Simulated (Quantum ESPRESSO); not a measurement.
# CoCN (P1) in Quantum ESPRESSO: further runs

One crystal, CoCN, is run at these levels: PBE+D3M(BJ)+U, PBEsol+D3(BJ)+U; tasks: single point.

Program: Quantum ESPRESSO 7.5. These are calculated values, not measurements. Logs are shortened: lines on timing, memory, paths and dates and some standing lists are left out, and cuts for length are marked.

### 1 The structure

The typed cell holds 3 atoms: a = 4.189 Å, b = 3.986 Å, c = 3.681 Å, α = 40.95°, β = 43.32°, γ = 38.47°.

The cell comes from a database or a generator and needn't be the stable form of this composition.

### 2 Single point, PBE+D3M(BJ)+U, collinear spin, ferromagnetic start

Contents of pw.in:

```
&CONTROL
  calculation = 'scf'
  prefix = 'pwscf'
  outdir = './tmp'
  pseudo_dir = './pseudo'
  tprnfor = .true.
  tstress = .true.
  disk_io = 'nowf'
/
&SYSTEM
  ibrav = 0
  A = 4.1886491
  nat = 3
  ntyp = 3
  ecutwfc = 104
  nbnd = 23
  occupations = 'smearing'
  smearing = 'mp'
  degauss = 0.00734986
  nspin = 2
  starting_magnetization(1) = 0.1176
  starting_magnetization(2) = 0
  starting_magnetization(3) = 0
  vdw_corr = 'grimme-d3'
  dftd3_version = 6
/
&ELECTRONS
  conv_thr = 6d-10
  electron_maxstep = 120
  mixing_beta = 0.3
/
ATOMIC_SPECIES
Co    58.9332 Co.upf
C     12.0110 C.upf
N     14.0070 N.upf
CELL_PARAMETERS alat
   0.3553182743    0.2952424995    0.8868939009
  -0.2880751434    0.2616695106    0.8682917077
   0.0045465040   -0.3100144030    0.8221876810
ATOMIC_POSITIONS alat
Co     0.3190934303    0.2677642613    0.9322108782
C     -0.0007544749    0.1543875379    1.3832657735
N      0.1081072925    0.1177127369    1.1250357316
K_POINTS automatic
5 5 5 0 0 0
HUBBARD {ortho-atomic}
U Co-3d 1.0
```

Potentials or basis: PseudoDojo 0.5 SR PBE stringent.

Run with:

```
$ OMP_NUM_THREADS=1 pw.x -in pw.in > pw.out
```

pw.out:

```text
This program is part of the open-source Quantum ESPRESSO suite
     for quantum simulation of materials; please cite
[... 6 lines left out ...]
     --------------------
     sticks:   dense  smooth     PW     G-vecs:    dense   smooth      PW
     Sum        1229    1229    387                22859    22859    3977

     Using Slab Decomposition

     bravais-lattice index     =            0
     lattice parameter (alat)  =       7.9154  a.u.
     unit-cell volume          =     159.3588 (a.u.)^3
     number of atoms/cell      =            3
     number of atomic types    =            3
     number of electrons       =        26.00
     number of Kohn-Sham states=           23
     kinetic-energy cutoff     =     104.0000  Ry
     charge density cutoff     =     416.0000  Ry
     scf convergence threshold =      6.0E-10
     mixing beta               =       0.3000
     number of iterations used =            8  plain     mixing
     Exchange-correlation= PBE
                           (   1   4   3   4   0   0   0)
     Hubbard projectors: ortho-atomic
     Hubbard parameters of DFT+U (Dudarev formulation) in eV:
     U(Co-3d) =  1.0000

     Internal variables: lda_plus_u =T, lda_plus_u_kind = 0

     Internal variables: orbital_resolved =F, hub_pot_fix =F, apply_U = F

     celldm(1)=   7.915400  celldm(2)=   0.000000  celldm(3)=   0.000000
     celldm(4)=   0.000000  celldm(5)=   0.000000  celldm(6)=   0.000000

     crystal axes: (cart. coord. in units of alat)
               a(1) = (   0.355318   0.295242   0.886894 )
               a(2) = (  -0.288075   0.261670   0.868292 )
               a(3) = (   0.004547  -0.310014   0.822188 )

     reciprocal axes: (cart. coord. in units 2 pi/alat)
               b(1) = (  1.507227  0.749373  0.274224 )
               b(2) = ( -1.611076  0.896592  0.346978 )
               b(3) = (  0.075571 -1.755217  0.554027 )

     PseudoPot. # 1 for Co read from file:
     Co.upf
     Pseudo is Norm-conserving + core correction, Zval = 17.0
     Generated using ONCVPSP code by D. R. Hamann
     Using radial grid of 1388 points,  6 beta functions with:
                l(1) =   0
                l(2) =   0
                l(3) =   1
                l(4) =   1
                l(5) =   2
                l(6) =   2

     PseudoPot. # 2 for C  read from file:
     C.upf
     Pseudo is Norm-conserving + core correction, Zval =  4.0
     Generated using ONCVPSP code by D. R. Hamann
     Using radial grid of 1248 points,  4 beta functions with:
                l(1) =   0
                l(2) =   0
                l(3) =   1
                l(4) =   1

     PseudoPot. # 3 for N  read from file:
     N.upf
     Pseudo is Norm-conserving + core correction, Zval =  5.0
     Generated using ONCVPSP code by D. R. Hamann
     Using radial grid of 1058 points,  4 beta functions with:
                l(1) =   0
                l(2) =   0
                l(3) =   1
                l(4) =   1

     atomic species   valence    mass     pseudopotential
     Co               17.00    58.93320     Co( 1.00)
     C                 4.00    12.01100     C ( 1.00)
     N                 5.00    14.00700     N ( 1.00)

     Starting magnetic structure
     atomic species   magnetization
     Co              0.118
     C               0.000
     N               0.000

     No symmetry found

   Cartesian axes

     site n.     atom                  positions (alat units)
         1        Co     tau(   1) = (   0.3190934   0.2677643   0.9322109  )
         2        C      tau(   2) = (  -0.0007545   0.1543875   1.3832658  )
         3        N      tau(   3) = (   0.1081073   0.1177127   1.1250357  )

     --------------------------------------------
     DFT-D3 Dispersion Correction (3-body terms):
     --------------------------------------------
       Reference C6 values for interpolation:

         atom   Coordination number   C6
         C          0.000            98.23
         C          0.987            86.49
         C          1.998            58.72
         C          2.999            51.56
         C          3.984            36.41
         N          0.000            50.54
         N          0.994            44.25
         N          2.014            39.35
         N          2.990            31.16
         Co         0.000          1065.56
         Co         1.715           373.09
         Co         2.926           296.13
         Co         7.779           236.57

       Values used:

         atom   Coordination number  R0_AB[au]  C6      C8
         Co         7.443            3.243    236.57  20800.86
         C          3.898            2.750     36.94   1068.24
         N          3.579            2.478     31.17    687.53

         Molecular C6 ( Ry / a.u.^6 ) =       723.14

     number of k points=    63  Methfessel-Paxton smearing, width (Ry)=  0.0073
                       cart. coord. in units 2pi/alat
        k(    1) = (   0.0000000   0.0000000   0.0000000), wk =   0.0080000
        k(    2) = (   0.0151142  -0.3510434   0.1108053), wk =   0.0160000
        k(    3) = (   0.0302283  -0.7020867   0.2216107), wk =   0.0160000
        k(    4) = (  -0.3222152   0.1793184   0.0693956), wk =   0.0160000
        k(    5) = (  -0.3071011  -0.1717250   0.1802010), wk =   0.0160000
        k(    6) = (  -0.2919869  -0.5227683   0.2910063), wk =   0.0160000
[... 55 lines left out ...]
        k(   62) = (   0.8948778   0.8225176  -0.1813166), wk =   0.0160000
        k(   63) = (   0.9099920   0.4714742  -0.0705113), wk =   0.0160000

     Dense  grid:    22859 G-vectors     FFT dimensions: (  54,  50,  45)

     Generating pointlists ...
     new r_m :   0.1332 (alat units)  1.0540 (a.u.) for type    1
     new r_m :   0.1166 (alat units)  0.9228 (a.u.) for type    2
     new r_m :   0.1166 (alat units)  0.9228 (a.u.) for type    3

     Initial potential from superposition of free atoms

     starting charge      25.9997, renormalised to      26.0000

     STARTING HUBBARD OCCUPATIONS:

     =================== HUBBARD OCCUPATIONS ===================
     ------------------------ ATOM    1 ------------------------
     Tr[ns(  1)] (up, down, total) =   5.00000  2.00000  7.00000
     Atomic magnetic moment for atom   1 =   3.00000
     SPIN  1
     eigenvalues:
       1.000  1.000  1.000  1.000  1.000
     eigenvectors (columns):
       1.000  0.000  0.000  0.000  0.000
       0.000  1.000  0.000  0.000  0.000
       0.000  0.000  1.000  0.000  0.000
       0.000  0.000  0.000  1.000  0.000
       0.000  0.000  0.000  0.000  1.000
     occupation matrix ns (before diag.):
       1.000  0.000  0.000  0.000  0.000
       0.000  1.000  0.000  0.000  0.000
       0.000  0.000  1.000  0.000  0.000
       0.000  0.000  0.000  1.000  0.000
       0.000  0.000  0.000  0.000  1.000
     SPIN  2
     eigenvalues:
       0.400  0.400  0.400  0.400  0.400
     eigenvectors (columns):
       1.000  0.000  0.000  0.000  0.000
       0.000  1.000  0.000  0.000  0.000
       0.000  0.000  1.000  0.000  0.000
       0.000  0.000  0.000  1.000  0.000
       0.000  0.000  0.000  0.000  1.000
     occupation matrix ns (before diag.):
       0.400  0.000  0.000  0.000  0.000
       0.000  0.400  0.000  0.000  0.000
       0.000  0.000  0.400  0.000  0.000
       0.000  0.000  0.000  0.400  0.000
       0.000  0.000  0.000  0.000  0.400

     Number of occupied Hubbard levels =    7.0000

     Atomic wfc used for Hubbard projectors are orthogonalized

     Starting wfcs are   18 randomized atomic wfcs +    5 random wfcs

     Self-consistent Calculation

     iteration #  1     ecut=   104.00 Ry     beta= 0.30
     Davidson diagonalization with overlap
     ethr =  1.00E-02,  avg # of iterations =  5.6

     =================== HUBBARD OCCUPATIONS ===================
     ------------------------ ATOM    1 ------------------------
     Tr[ns(  1)] (up, down, total) =   4.46725  3.08145  7.54869
     Atomic magnetic moment for atom   1 =   1.38580
     SPIN  1
     eigenvalues:
       0.725  0.881  0.936  0.949  0.975
     eigenvectors (columns):
       0.073  0.408  0.694 -0.310  0.500
       0.750 -0.203  0.200 -0.382 -0.459
       0.469  0.521  0.002  0.711 -0.055
       0.099 -0.713  0.430  0.477  0.266
       0.450 -0.115 -0.542 -0.158  0.682
     occupation matrix ns (before diag.):
       0.937 -0.014 -0.023  0.018  0.010
      -0.014  0.825 -0.071 -0.031 -0.084
      -0.023 -0.071  0.882  0.015 -0.044
       0.018 -0.031  0.015  0.912 -0.008
       0.010 -0.084 -0.044 -0.008  0.911
     SPIN  2
     eigenvalues:
       0.466  0.569  0.623  0.665  0.758
     eigenvectors (columns):
       0.110  0.269 -0.211 -0.907  0.221
      -0.676  0.388 -0.439  0.026 -0.446
      -0.450 -0.636  0.392 -0.402 -0.279
       0.082 -0.611 -0.778  0.037  0.112
      -0.567  0.006  0.059  0.117  0.813
     occupation matrix ns (before diag.):
       0.658 -0.008  0.024  0.009  0.029
      -0.008  0.570 -0.018  0.015 -0.109
       0.024 -0.018  0.587 -0.020 -0.072
       0.009  0.015 -0.020  0.604  0.020
       0.029 -0.109 -0.072  0.020  0.662

     Number of occupied Hubbard levels =    7.5487

     total energy              =    -340.27444934 Ry
     estimated scf accuracy    <       0.42539346 Ry

     total magnetization       =     1.56 Bohr mag/cell
     absolute magnetization    =     1.62 Bohr mag/cell

     iteration #  2     ecut=   104.00 Ry     beta= 0.30
     Davidson diagonalization with overlap
     ethr =  1.64E-03,  avg # of iterations =  1.0

     total energy              =    -340.30347536 Ry
     estimated scf accuracy    <       0.12653063 Ry

     total magnetization       =     0.94 Bohr mag/cell
     absolute magnetization    =     1.01 Bohr mag/cell

     iteration #  3     ecut=   104.00 Ry     beta= 0.30
     Davidson diagonalization with overlap
     ethr =  4.87E-04,  avg # of iterations =  1.1

     total energy              =    -340.30339905 Ry
     estimated scf accuracy    <       0.07122334 Ry

     total magnetization       =     1.02 Bohr mag/cell
     absolute magnetization    =     1.09 Bohr mag/cell

     iteration #  4     ecut=   104.00 Ry     beta= 0.30
     Davidson diagonalization with overlap
     ethr =  2.74E-04,  avg # of iterations =  1.4

     total energy              =    -340.31298479 Ry
     estimated scf accuracy    <       0.03378355 Ry

     total magnetization       =     0.82 Bohr mag/cell
     absolute magnetization    =     0.89 Bohr mag/cell

     iteration #  5     ecut=   104.00 Ry     beta= 0.30
     Davidson diagonalization with overlap
     ethr =  1.30E-04,  avg # of iterations =  1.4

     total energy              =    -340.31781808 Ry
     estimated scf accuracy    <       0.00683690 Ry

     total magnetization       =     0.69 Bohr mag/cell
     absolute magnetization    =     0.77 Bohr mag/cell
[... 125 lines left out ...]
     total energy              =    -340.32466288 Ry
     estimated scf accuracy    <       0.00000001 Ry

     total magnetization       =    -0.00 Bohr mag/cell
     absolute magnetization    =     0.00 Bohr mag/cell

     iteration # 19     ecut=   104.00 Ry     beta= 0.30
     Davidson diagonalization with overlap
     ethr =  5.71E-11,  avg # of iterations =  2.0

     total energy              =    -340.32466289 Ry
     estimated scf accuracy    <          2.0E-09 Ry

     total magnetization       =    -0.00 Bohr mag/cell
     absolute magnetization    =     0.00 Bohr mag/cell

     iteration # 20     ecut=   104.00 Ry     beta= 0.30
     Davidson diagonalization with overlap
     ethr =  7.60E-12,  avg # of iterations =  1.0

     total energy              =    -340.32466289 Ry
     estimated scf accuracy    <          7.0E-10 Ry

     total magnetization       =    -0.00 Bohr mag/cell
     absolute magnetization    =     0.00 Bohr mag/cell

     iteration # 21     ecut=   104.00 Ry     beta= 0.30
     Davidson diagonalization with overlap
     ethr =  2.71E-12,  avg # of iterations =  1.3

     Magnetic moment per site  (integrated on atomic sphere of radius R)
     atom   1 (R=0.133)  charge= 11.7109  magn=  0.0000
     atom   2 (R=0.117)  charge=  1.0667  magn= -0.0000
     atom   3 (R=0.117)  charge=  2.0395  magn=  0.0000

     End of self-consistent calculation

     =================== HUBBARD OCCUPATIONS ===================
     ------------------------ ATOM    1 ------------------------
     Tr[ns(  1)] (up, down, total) =   3.90830  3.90829  7.81658
     Atomic magnetic moment for atom   1 =   0.00001
     SPIN  1
     eigenvalues:
       0.569  0.780  0.805  0.854  0.901
     eigenvectors (columns):
       0.044  0.606 -0.086  0.640  0.462
      -0.683 -0.036 -0.444  0.352 -0.459
      -0.463  0.279  0.828 -0.016 -0.147
      -0.048 -0.740  0.281  0.544  0.274
      -0.561 -0.076 -0.173 -0.412  0.692
     occupation matrix ns (before diag.):
       0.836 -0.002 -0.006  0.041  0.025
      -0.002  0.721 -0.068 -0.011 -0.128
      -0.006 -0.068  0.754 -0.004 -0.070
       0.041 -0.011 -0.004  0.812 -0.001
       0.025 -0.128 -0.070 -0.001  0.785
     SPIN  2
     eigenvalues:
       0.569  0.780  0.805  0.854  0.901
     eigenvectors (columns):
       0.044  0.606 -0.086  0.640  0.462
      -0.683 -0.036 -0.444  0.352 -0.459
      -0.463  0.279  0.828 -0.016 -0.147
      -0.048 -0.740  0.282  0.544  0.274
      -0.561 -0.076 -0.173 -0.412  0.692
     occupation matrix ns (before diag.):
       0.836 -0.002 -0.006  0.041  0.025
      -0.002  0.721 -0.068 -0.011 -0.128
      -0.006 -0.068  0.754 -0.004 -0.070
       0.041 -0.011 -0.004  0.812 -0.001
       0.025 -0.128 -0.070 -0.001  0.785

     Number of occupied Hubbard levels =    7.8166

     Number of k-points >= 100: set verbosity='high' to print the bands.

     the Fermi energy is    15.1204 ev

!    total energy              =    -340.32466289 Ry
     estimated scf accuracy    <          1.6E-10 Ry
     smearing contrib. (-TS)   =       0.00008098 Ry
     internal energy E=F+TS    =    -340.32474387 Ry

     The total energy is F=E-TS. E is the sum of the following terms:
     one-electron contribution =    -181.35764846 Ry
     hartree contribution      =     107.86761401 Ry
     xc contribution           =     -67.27642837 Ry
     ewald contribution        =    -199.52682901 Ry
     DFT-D3 Dispersion         =      -0.08938051 Ry
     Hubbard energy            =       0.05792846 Ry

     total magnetization       =    -0.00 Bohr mag/cell
     absolute magnetization    =     0.00 Bohr mag/cell

     convergence has been achieved in  21 iterations

     Forces acting on atoms (cartesian axes, Ry/au):

     atom    1 type  1   force =     0.67032453    0.43716789   -0.73783491
     atom    2 type  2   force =    -0.09432065   -0.03787458    0.30264353
     atom    3 type  3   force =    -0.57600388   -0.39929331    0.43519138

     Total force =     1.402634     Total SCF correction =     0.000006

     Computing stress (Cartesian axis) and pressure

          total   stress  (Ry/bohr**3)                   (kbar)     P=     1055.99
   0.00843786   0.00420120  -0.00761699         1241.25      618.02    -1120.50
   0.00420120   0.00428815  -0.00438637          618.02      630.81     -645.26
  -0.00761699  -0.00438637   0.00880934        -1120.50     -645.26     1295.90

=------------------------------------------------------------------------------=
   JOB DONE.
=------------------------------------------------------------------------------=
```

It took 3.2 min on 1 thread of Intel Xeon 6975P-C (Granite Rapids), shared host; peak memory 0.25 GiB.

Results:

```
Free energy                                           : -4630.3529 eV
Pressure                                              : 105.6 GPa
Largest force                                         : 27.987 eV/Å
Band gap on the k mesh                                : none (metal or under the smearing width)
Net moment                                            : 0.00 μB per cell
Absolute moment                                       : 0.00 μB per cell
Valence electrons inside the program's atomic spheres : Co 11.71; C 1.07; N 2.04
```

Forces in eV/Å, atoms in the order of the input:
```
Co   17.235  11.240 -18.970
C    -2.425  -0.974   7.781
N   -14.810 -10.266  11.189
```

Levels at points of the mesh, in eV from the Fermi level:
Spin up:
```tsv
k point	band 10	band 11	band 12	band 13	band 14	band 15	band 16	band 17
(0.00, 0.00, 0.00)	-2.61	-1.72	-1.25	-0.64	-0.38	3.93	6.19	11.20
```
Spin down:
```csv
k point,band 11,band 12,band 13,band 14,band 15,band 16
"(0.00, 0.00, 0.00)",-1.72,-1.25,-0.64,-0.38,3.93,6.19
```

Eigenvalues of the final occupation matrices:
```csv
site,spin,trace,eigenvalues
Co 1 3d,1,3.91,0.57 0.78 0.80 0.85 0.90
Co 1 3d,2,3.91,0.57 0.78 0.80 0.85 0.90
```

Caveat: the k mesh is coarse (spacing up to 0.56 Å⁻¹), so the values aren't converged; the cell as given lies far from equilibrium; the starting moments collapsed, and a magnetic state may lie lower; pairwise dispersion overbinds metals, which lowers pressure and volume; forces of over 1 eV/Å show positions far from the minimum, so gaps and moduli don't describe the material at rest. The state reached can hang on the start; a lower one may exist.

[end of part 1 of 2]
